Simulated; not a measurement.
# How the field gradients follow the size of the cell in GePd

Reference cell: a structure deposited in the COD, ions relaxed with PBE at fixed cell.

```cif
data_GePd
_symmetry_space_group_name_H-M 'Pnma'
_symmetry_Int_Tables_number 62
_cell_length_a 5.7820
_cell_length_b 3.4810
_cell_length_c 6.2590
_cell_angle_alpha 90.000
_cell_angle_beta 90.000
_cell_angle_gamma 90.000
loop_
_atom_site_label
_atom_site_type_symbol
_atom_site_symmetry_multiplicity
_atom_site_Wyckoff_symbol
_atom_site_fract_x
_atom_site_fract_y
_atom_site_fract_z
Ge Ge 4 c 0.8171 0.7500 0.5754
Pd Pd 4 c 0.9935 0.7500 0.1886
```

One atom of each set is listed.

Computed with an electronic-structure code: DFT, PBE, plane waves and PAW, scalar-relativistic, 420 eV cutoff, Γ-centred 8×13×8 k-points, Fermi–Dirac smearing 0.05 eV.

The cell is scaled uniformly, and the ions relax again at each size.

```json
{"V/V₀": "0.94", "Ge V_zz (η)": "-5.87 (0.17)", "Pd V_zz (η)": "-2.22 (0.74)"}
{"V/V₀": "0.96", "Ge V_zz (η)": "?", "Pd V_zz (η)": "?"}
{"V/V₀": "0.98", "Ge V_zz (η)": "-6.07 (0.19)", "Pd V_zz (η)": "1.92 (0.99)"}
{"V/V₀": "1.00", "Ge V_zz (η)": "-6.10 (0.17)", "Pd V_zz (η)": "1.91 (0.84)"}
{"V/V₀": "1.02", "Ge V_zz (η)": "-6.15 (0.17)", "Pd V_zz (η)": "1.90 (0.69)"}
{"V/V₀": "1.04", "Ge V_zz (η)": "-6.25 (0.20)", "Pd V_zz (η)": "1.88 (0.57)"}
{"V/V₀": "1.06", "Ge V_zz (η)": "-6.32 (0.21)", "Pd V_zz (η)": "1.86 (0.44)"}
```

**Question.** Fill in the row for V/V₀ = 0.96 (V_zz in 10²¹ V/m²).

**Answer.** Ge: -5.96 (0.18), Pd: -2.06 (0.87). Worked for Ge: a power law through the other 6 rows, |V_zz| = 6.10 × (V/V₀)^0.59, gives 5.96 at V/V₀ = 0.96, against 5.96 from the run (-0.0 %). Logarithmic slopes d ln|V_zz|/d ln V over the series, for the sites that change steadily: Ge 0.6. Point charges on a uniformly scaled lattice would give −1; atoms that shift within the cell as it changes, and charge that moves in the bonds, make the difference.

On Ge the rows don't lie on one smooth curve; each relaxation stops at forces of about 0.02 eV/Å, which can cause such scatter.

At this cell the PBE pressure is 7 GPa, so with PBE the cell would grow if it were relaxed. The run finds no gap above 0.1 eV (a metal, or nearly one), so the gradients can move by 10 % or more with the k-mesh. Without spin–orbit coupling (the program notes it for Pd) the gradients can shift by some per cent, and by up to a factor of two, as the program warns. With these PAW files V_zz is typically within 2 to 3 % of all-electron values, but misses above 10 % occur on Pd. On some sites the largest principal value moves to another axis along the series, and the sign of V_zz can flip with it.

Timing: 7 timed runs behind this (inputs of 8 atoms) took 2.1 to 5 min of wall time each (median 3.9 min), on one thread of Intel Xeon Platinum 8488C (Sapphire Rapids). Launch command: `dft run input.yaml --threads 1 --pin off --max-ram 3072MiB --backend cpu --events-out ev --progress --plain --runs-dir out`. The hosts were shared, and the program was a development build.
